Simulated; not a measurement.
# LuF3

The computed numbers are results of HSE06, scalar-relativistic (no spin polarisation) in a plane-wave PAW code at 420 eV, 6×6×4 k-mesh, Gaussian smearing of 0.05 eV. The datasets are the program's generated set soft_2.

Space group P-3m1 (No. 164). a = 3.897 Å, b = 3.897 Å, c = 4.284 Å, α = 90.00°, β = 90.00°, γ = 120.00°
```tsv
atom	site	symmetry	x	y	z
F	2d	3m.	0.3333	0.6667	0.6042
F	1a	-3m.	0.0000	0.0000	0.0000
Lu	1b	-3m.	0.0000	0.0000	0.5000
```

The chain of runs began from a structure of the Materials Project database, expanded in volume; all values here are this work's own. Such entries can be computed or ordered models and not known phases.

Task: Which orbitals make up the states within about 0.6 eV of each band edge?

Result: Valence edge: F 2p 91 %. Conduction edge: Lu 6s 78 %, F 2s 19 %. Shares are among the projected shells; the gap is 9.34 eV.

Density of states (tetrahedra, averaged over 0.3 eV; states/eV per cell of 4 atoms; energy in eV from the Fermi level; projections on Löwdin-orthogonalised atomic orbitals, summed over sites):

```
    E  total  F 2p  Lu 4f  Lu 5d  Lu 6s  Lu 5p  F 2s
-7.60    6.5   4.5    1.4    0.5    0.0    0.1   0.0
-7.30    9.6   4.6    4.6    0.3    0.0    0.1   0.0
-7.00   11.6   2.6    8.8    0.2    0.0    0.0   0.0
-6.70   26.2   2.9   23.1    0.2    0.0    0.0   0.0
-6.40    6.9   3.1    3.4    0.2    0.0    0.0   0.0
-6.10    6.7   4.5    1.9    0.2    0.0    0.0   0.0
-5.80    7.0   5.6    1.1    0.2    0.0    0.0   0.0
-5.50    5.9   5.2    0.5    0.1    0.0    0.0   0.0
-5.20   11.0   9.9    0.8    0.1    0.0    0.0   0.0
-4.90    6.6   6.0    0.5    0.0    0.0    0.0   0.0
-4.60    0.1   0.1    0.0    0.0    0.0    0.0   0.0
-4.30    0.0   0.0    0.0    0.0    0.0    0.0   0.0
-4.00    0.0   0.0    0.0    0.0    0.0    0.0   0.0
-3.70    0.0   0.0    0.0    0.0    0.0    0.0   0.0
-3.40    0.0   0.0    0.0    0.0    0.0    0.0   0.0
-3.10    0.0   0.0    0.0    0.0    0.0    0.0   0.0
-2.80    0.0   0.0    0.0    0.0    0.0    0.0   0.0
-2.50    0.0   0.0    0.0    0.0    0.0    0.0   0.0
-2.20    0.0   0.0    0.0    0.0    0.0    0.0   0.0
-1.90    0.0   0.0    0.0    0.0    0.0    0.0   0.0
-1.60    0.0   0.0    0.0    0.0    0.0    0.0   0.0
-1.30    0.0   0.0    0.0    0.0    0.0    0.0   0.0
-1.00    0.0   0.0    0.0    0.0    0.0    0.0   0.0
-0.70    0.0   0.0    0.0    0.0    0.0    0.0   0.0
-0.40    0.0   0.0    0.0    0.0    0.0    0.0   0.0
-0.10    0.0   0.0    0.0    0.0    0.0    0.0   0.0
 0.20    0.0   0.0    0.0    0.0    0.0    0.0   0.0
 0.50    0.0   0.0    0.0    0.0    0.0    0.0   0.0
 0.80    0.0   0.0    0.0    0.0    0.0    0.0   0.0
 1.10    0.0   0.0    0.0    0.0    0.0    0.0   0.0
 1.40    0.0   0.0    0.0    0.0    0.0    0.0   0.0
 1.70    0.0   0.0    0.0    0.0    0.0    0.0   0.0
 2.00    0.0   0.0    0.0    0.0    0.0    0.0   0.0
 2.30    0.0   0.0    0.0    0.0    0.0    0.0   0.0
 2.60    0.0   0.0    0.0    0.0    0.0    0.0   0.0
 2.90    0.0   0.0    0.0    0.0    0.0    0.0   0.0
 3.20    0.0   0.0    0.0    0.0    0.0    0.0   0.0
 3.50    0.0   0.0    0.0    0.0    0.0    0.0   0.0
 3.80    0.0   0.0    0.0    0.0    0.0    0.0   0.0
 4.10    0.0   0.0    0.0    0.0    0.0    0.0   0.0
 4.40    0.0   0.0    0.0    0.0    0.0    0.0   0.0
 4.70    0.0   0.0    0.0    0.0    0.0    0.0   0.0
 5.00    0.0   0.0    0.0    0.0    0.0    0.0   0.0
 5.30    0.1   0.0    0.0    0.0    0.1    0.0   0.0
 5.60    0.3   0.0    0.0    0.1    0.1    0.0   0.0
 5.90    1.7   0.1    0.0    1.3    0.2    0.0   0.0
```

Formal charges F⁻, Lu³⁺ balance and leave closed shells on every ion, so a band insulator is expected, and the gap is 9.34 eV.

Crossing the gap moves an electron from the anion's filled p shell to the metal's empty orbitals, as in ionic insulators.

For elements this heavy, spin–orbit coupling would shift levels and gaps; it isn't included here.

The HSE06 single point behind this (4 atoms in its input) took 3.5 min (wall time) on 4 threads of Arm Neoverse V1, with a peak memory of 1.6 GiB. Command: `dft run input.yaml --threads 4 --pin off --max-ram 8192MiB --backend cpu --events-out ev --progress --plain --runs-dir out`. The host was shared with other jobs. The program was a development build.
